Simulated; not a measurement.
# SnS (Cmcm): relaxation of cell and atoms with PBE0

Aim: the relaxation of cell and atoms of SnS with PBE0.

Program: an electronic-structure code. These are calculated values, not measurements. Logs are shortened: lines on timing, memory, paths and dates and some standing lists are left out, and cuts for length are marked.

### 1 The structure

The structure is orthorhombic, space group Cmcm (No. 63). Conventional cell: a = 4.148 Å, b = 11.480 Å, c = 4.177 Å, α = 90.00°, β = 90.00°, γ = 90.00°. Sn (site symmetry m2m) is surrounded by 5 S at 2.63 to 2.96 Å. S (site symmetry m2m) is surrounded by 5 Sn at 2.63 to 2.96 Å.

Measurements of this composition are mostly on another form, of space group No. 62.

### 2 Relaxation of cell and atoms, PBE0

Contents of input.yaml:

```yaml
crystal:
  lattice:
    - [2.074, -5.74, 0.0]
    - [2.074, 5.74, 0.0]
    - [0.0, 0.0, 4.177]
  atoms:
    - { symbol: Sn, position: [0.12, 0.88, 0.75] }
    - { symbol: Sn, position: [0.88, 0.12, 0.25] }
    - { symbol: S, position: [0.349, 0.651, 0.75] }
    - { symbol: S, position: [0.651, 0.349, 0.25] }
hamiltonian:
  xc: pbe0
  pseudopotentials: { kind: paw }
kpoints:
  mp_grid: { grid: [4, 4, 4] }
scf:
  occupations: { method: fermi_dirac, width: 0.05 }
output:
  forces: true
  stress: true
relax:
  f_tol: 0.01
  max_steps: 40
  cell: { stress_tol: 0.05 }
```

Potentials or basis: built-in PAW.

On the command line:

```bash
$ dft run input.yaml --threads 2 --pin off --max-ram 5632MiB --backend cpu --events-out ev --progress --plain --runs-dir out
```

Log:

```text
Warning: RAYON_NUM_THREADS=2 ignored (pool sized by the plan → 2); use --threads N
Engine: dft, aarch64-unknown-linux-gnu
Pseudopotentials: kind: paw
Pseudopotential: Sn, paw, valence charge 14, recommended cutoff 420 eV (normal), Sn.paw
Pseudopotential: S, paw, valence charge 6, recommended cutoff 420 eV (normal), S.paw
Functional definition: PBE0
  parameter a = 0.25
  parameter kappa = 0.804
  parameter beta = 0.06672455060314922
  exchange = (1 - a)*pbe_x(kappa = kappa, mu = beta*pi^2/3) + a*exact_x
  correlation = pbe_c(beta = beta)
Crystal: 4 atoms, lattice volume = 99.452 Å³
Basis set: ecut = 420 eV, 1941 PW (Γ), exchange–correlation on 90×90×60 points (8 copies of the dense FFT grid, shifted against one another)
Bands: 24, of which v1, the nominal top of the filled ones, is band 20 counted from 1 (19 counted from 0)
Symmetry: 8 space group operations
Space group: Cmcm (ITA 63), of the structure as read, at distance tolerance 4.6e-5 Å
k-points: 21 of 64
Non-local potential: Sn, projectors of the file, l = 0: 2, l = 1: 2, l = 2: 2, l = 3: 2
Non-local potential: S, projectors of the file, l = 0: 2, l = 1: 2, l = 2: 2
PAW form: soft (Blöchl's): semilocal exchange-correlation on the pseudo side does not see the compensation charge
PAW frozen core: Sn, regenerated for the run's functional, and the local potential with it (the file was generated under x = pbe(κ = 0.804, μ = 0.2195149727645171), c = pbe(β = 0.06672455060314922))
PAW frozen core: S, regenerated for the run's functional, and the local potential with it (the file was generated under x = pbe(κ = 0.804, μ = 0.2195149727645171), c = pbe(β = 0.06672455060314922))
PAW one-centre angular grid: Sn, 590 points (default); XC on 64 Gauss nodes
PAW one-centre angular grid: S, 110 points (default); XC on 64 Gauss nodes
Initial density: superposition of atomic densities (neutral atoms: chi_scale 0, normalization atom), corrected by the library's trained network
Initial wavefunctions: pseudopotential atomic-orbital guess
Functional: x = pbe(κ = 0.804, μ = 0.2195149727645171), c = pbe(β = 0.06672455060314922), warm-up for x = 0.75 pbe(κ = 0.804, μ = 0.2195149727645171) + 0.25 exact, c = pbe(β = 0.06672455060314922)
SCF iter   1: F=—  HF=-13854.273941 eV  |F-HF|=—  |Δ(HF+E_count)|=         —  Δρ=1.66e-3  dr2=3.42e-3  ethr=1.77e-3  ⟨swp⟩=8.1  Hψ=2202  notcnv=1
preconditioner: auto → none  [insulator: Δε(μ)=0.817 eV  Ē_g=16.060 eV  σ=0.050 eV  W_gap=1.00  n_scr=26 (ndim 8)  ℏωp=23.5 eV  f_vac=0.000  D(μ)=0.00/eV (n_scr^D=0)]
SCF iter   2: F=—  HF=-13854.275303 eV  |F-HF|=—  |Δ(HF+E_count)|=   1.36e-3  Δρ=7.89e-4  dr2=7.46e-4  ethr=8.54e-6  ⟨swp⟩=5.3  Hψ=1640  notcnv=0  defer=12
SCF iter   3: F=—  HF=-13854.275392 eV  |F-HF|=—  |Δ(HF+E_count)|=   8.87e-5  Δρ=3.60e-4  dr2=2.06e-4  ethr=1.87e-6  ⟨swp⟩=4.2  Hψ=1393  notcnv=0  defer=3
iter 4 solved again at ethr=2.25e-8 eV; its pass at ethr=5.14e-7 eV (dr2=9.00e-6 eV) is discarded
SCF iter   4: F=—  HF=-13854.275436 eV  |F-HF|=—  |Δ(HF+E_count)|=   4.36e-5  Δρ=1.15e-4  dr2=8.30e-6  ethr=2.25e-8  ⟨swp⟩=4.6  Hψ=2323  notcnv=0  defer=2
SCF iter   5: F=—  HF=-13854.275447 eV  |F-HF|=—  |Δ(HF+E_count)|=   1.17e-5  Δρ=3.13e-5  dr2=1.39e-6  ethr=2.08e-8  ⟨swp⟩=4.0  Hψ=1316  notcnv=0  defer=1
SCF iter   6: F=—  HF=-13854.275447 eV  |F-HF|=—  |Δ(HF+E_count)|=   7.43e-8  Δρ=1.04e-5  dr2=2.01e-7  ethr=3.47e-9  ⟨swp⟩=3.0  Hψ=1022  notcnv=0  defer=1
SCF iter   7: F=—  HF=-13854.275447 eV  |F-HF|=—  |Δ(HF+E_count)|=   1.71e-8  Δρ=2.41e-6  dr2=3.55e-9  ethr=5.03e-10  ⟨swp⟩=4.1  Hψ=1401  notcnv=0
SCF iter   8: F=—  HF=-13854.275447 eV  |F-HF|=—  |Δ(HF+E_count)|=   1.81e-9  Δρ=1.09e-6  dr2=1.92e-9  ethr=8.88e-12  ⟨swp⟩=4.0  Hψ=1649  notcnv=0
SCF iter   9: F=—  HF=-13854.275447 eV  |F-HF|=—  |Δ(HF+E_count)|=  4.53e-10  Δρ=5.36e-7  dr2=4.71e-10  ethr=4.79e-12  ⟨swp⟩=3.0  Hψ=994  notcnv=0
SCF iter  10: F=-13854.275447 eV  HF=-13854.275447 eV  |F-HF|=7.28e-12  |Δ(HF+E_count)|=  8.55e-11  Δρ=8.82e-8  dr2=9.94e-12  ethr=1.18e-12  ⟨swp⟩=4.0  Hψ=1403  notcnv=0
[... 286 lines left out ...]
Free energy (F): -13862.313902 eV
Frozen-core exchange: fock
Harris-Foulkes:  -13862.313902 eV  (|F-HF|=0.00e0)
Internal energy: -13862.313902 eV  (E = F + TS)
E sigma→0 (E₀):  -13862.313902 eV
Entropy (-TS):   -0.000000 eV (-0.000 meV/atom)
Fermi energy:    8.217271 eV
--- Per-component energies (eV) ---
  E_band       = -296.434974
  E_kinetic    = 581.921818
  E_local      = -2214.628066  (includes V_loc(G=0)·N_el)
  E_nonlocal   = -10.640210
  E_hartree    = 1255.358443
  E_xc         = -735.797561
  E_vxc        = -284.204208  (∫ρ·V_xc dr)
  E_exx        = -111.263054  (= α·E_x^exact, valence–valence)
  E_paw        = -9589.779865  (= ΣΔE_a)
  E_vpaw       = -657.075156  (= ΣTr[D̂ρ^β])
  E_aug_tail   = 0.000002  (compensation charges beyond the density's cutoff)
  E_ewald      = -3037.855078
  E_core_change = 0.369669  (= ΣΔE_core)
  E_smearing   = -0.000000  (= −TS)
  E_closure    = -0.000000  (closes the sum)
  Σ components = -13862.313902   (vs F -13862.313902, Δ=3.64e-12)
--- Forces (eV/Å), atoms counted from 1 ---
  atom   1  Sn     0.00000000     0.00150433     0.00000000
  atom   2  Sn     0.00000000    -0.00150433     0.00000000
  atom   3  S      0.00000000    -0.00227566     0.00000000
  atom   4  S      0.00000000     0.00227566     0.00000000
  max |Σ_I F_I| component: 0.00e0 eV/Å
--- Stress (GPa, compression-positive) ---
       -0.014935       0.000000       0.000000
        0.000000       0.036576       0.000000
        0.000000       0.000000      -0.008609
  P = ⅓ Tr σ = 0.0043 GPa (0.043 kbar)
--- Band table (eV; the first three rows and the last of 21) ---
  k-point 0: bands = ["-16.1652", "-16.1602", "-16.1527", "-16.1500", "-16.1274", "-16.0983", "-16.0946", "-16.0732", "-16.0668", "-16.0448", "-8.1329", "-6.1589", "0.5755", "1.4259", "2.2981", "3.1318", "3.3893", "4.6785", "5.0121", "6.8021", "12.2538"]
  k-point 1: bands = ["-16.1595", "-16.1579", "-16.1557", "-16.1545", "-16.1194", "-16.0935", "-16.0927", "-16.0707", "-16.0665", "-16.0553", "-7.7503", "-6.2337", "-0.4839", "0.8051", "2.0272", "3.9018", "3.9633", "5.0141", "6.1316", "6.4262", "11.3880"]
  k-point 2: bands = ["-16.1659", "-16.1659", "-16.1495", "-16.1495", "-16.1003", "-16.1003", "-16.0763", "-16.0763", "-16.0673", "-16.0673", "-6.8471", "-6.8471", "-0.6792", "-0.6792", "3.3148", "3.3148", "4.9600", "4.9600", "6.9607", "6.9607", "9.7839"]
  k-point 20: bands = ["-16.1643", "-16.1643", "-16.1489", "-16.1489", "-16.1122", "-16.1122", "-16.0689", "-16.0689", "-16.0641", "-16.0641", "-6.8049", "-6.8049", "-1.2066", "-1.2066", "4.8665", "4.8665", "4.8826", "4.8826", "6.4329", "6.4329", "10.5498"]
  guard bands above this table: 3 of the run's 24 bands. The solve was not asked for them (output.publish_guard_bands: true or output.eigenvalues: true publishes all)
--- Relaxed structure (6 steps of the walk, 6 accepted, 1 SCFs on fresh bases) ---
  F+E_penalty+E_count = -13862.31390193 eV   max|allowed force component| = 2.276e-3 eV/Å   (the final SCF, on the basis selected at the relaxed cell)
  cell:  # Å, volume = 98.8085 Å³
    - [2.0394327185590497, -5.927331655468364, 0.0]
    - [2.0394327185590497, 5.927331655468364, 0.0]
    - [0.0, 0.0, 4.086916894451553]
  atoms:
    - { symbol: Sn, position: [0.1290437081902902, 0.8709562918097098, 0.75] }
    - { symbol: Sn, position: [0.8709562918097098, 0.1290437081902902, 0.25] }
    - { symbol: S, position: [0.34449285823973486, 0.6555071417602651, 0.75] }
    - { symbol: S, position: [0.6555071417602651, 0.34449285823973486, 0.25] }
```

It took 3.7 min on 2 threads of Arm Neoverse V2, shared host; peak memory 1.8 GiB.

Results:

* Free energy: -13862.3139 eV
* Relaxed volume: 24.70 Å³/atom
* Relaxed cell: a = 6.268 Å, b = 6.268 Å, c = 4.087 Å, α = 90.00°, β = 90.00°, γ = 142.03°
* Space group after relaxing (to 0.05 Å): Cmcm (No. 63)
* Energy gained by relaxing: 26.7 meV/atom
* Ionic steps: 7
* Pressure after relaxing: 0.0 GPa
* Band gap on the k mesh: 1.59 eV, indirect (least direct gap 2.36 eV)

Forces in eV/Å, atoms in the order of the input:
```
Sn   0.000  0.002  0.000
Sn   0.000 -0.002  0.000
S    0.000 -0.002  0.000
S    0.000  0.002  0.000
```

Step by step:
| step | energy change (eV) | largest force (eV/Å) | volume (Å³) |
| --- | --- | --- | --- |
| 1 | 0.0000 | 0.7310 | 99.45 |
| 2 | -0.0281 | 0.5994 | 96.20 |
| 3 | -0.1014 | 0.1246 | 98.75 |
| 4 | -0.1055 | 0.0562 | 98.54 |
| 5 | -0.1068 | 0.0044 | 98.72 |
| 6 | -0.1068 | 0.0026 | 98.81 |
| 7 | -0.1068 | 0.0023 | 98.81 |

Final structure:
```
CELL_PARAMETERS angstrom
2.03943 -5.92733 0.00000
2.03943 5.92733 0.00000
0.00000 0.00000 4.08692
ATOMIC_POSITIONS crystal
Sn 0.12904 0.87096 0.75000
Sn 0.87096 0.12904 0.25000
S 0.34449 0.65551 0.75000
S 0.65551 0.34449 0.25000
```

Caveat: the plane-wave basis is chosen anew once the cell has moved, so the energies of steps on either side of that aren't comparable; spin-orbit coupling is left out, which moves the levels of the heavy elements; the PAW data sets come from PBE, with cores solved anew for the run's functional, which leaves a small shift of forces and pressure. A k mesh can miss the band edges.
